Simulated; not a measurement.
The system is TiPd.

```
CELL_PARAMETERS angstrom
3.18000 0.00000 0.00000
0.00000 3.18000 0.00000
0.00000 0.00000 3.18000
ATOMIC_POSITIONS crystal
Pd 0.00000 0.00000 0.00000
Ti 0.50000 0.50000 0.50000
```

```yaml
Program: an electronic-structure code
Task: relaxation of cell and atoms
Functional: PBEsol0
Potentials_or_basis: built-in PAW
Cutoff: "420 eV (not typed: the program's choice for these potentials)"
k_mesh: 4 × 4 × 4
Occupations: fermi-dirac, width 0.05 eV
Spin: no spin polarisation
```

At the start: volume 16.08 Å³/atom.

Q: Where does the relaxation end?

A: It ends after 4 steps and the volume is 15.19 Å³/atom (-5.5 %); space group Pm-3m (No. 221, to 0.05 Å).

The path:
```tsv
step	energy change (eV)	largest force (eV/Å)	volume (Å³)
1	0.0000	0.0000	32.16
2	-0.0551	0.0000	30.59
3	-0.0562	0.0000	30.38
4	-0.0545	0.0000	30.38
```

Final structure:
```yaml
crystal:
  lattice:
    - [3.12032, 0.00000, 0.00000]
    - [0.00000, 3.12032, 0.00000]
    - [0.00000, 0.00000, 3.12032]
  atoms:
    - { symbol: Pd, position: [0.00000, 0.00000, 0.00000] }
    - { symbol: Ti, position: [0.50000, 0.50000, 0.50000] }
```

Caveat: the k mesh is coarse (spacing up to 0.49 Å⁻¹), so the values aren't converged, least of all with exact exchange; the plane-wave basis is chosen anew once the cell has moved, so the energies of steps on either side of that aren't comparable; the PAW data sets come from PBE, with cores solved anew for the run's functional, which leaves a small shift of forces and pressure.

Run time: the PBEsol0 cell relaxation behind this (2 atoms in its input) took 19 s on 2 threads of Intel Xeon 6975P-C (Granite Rapids), with a peak memory of 0.73 GiB. Launch command: `dft run input.yaml --threads 2 --pin off --max-ram 5632MiB --backend cpu --events-out ev --progress --plain --runs-dir out`. The host was shared, so the time is rough. The program was a development build.
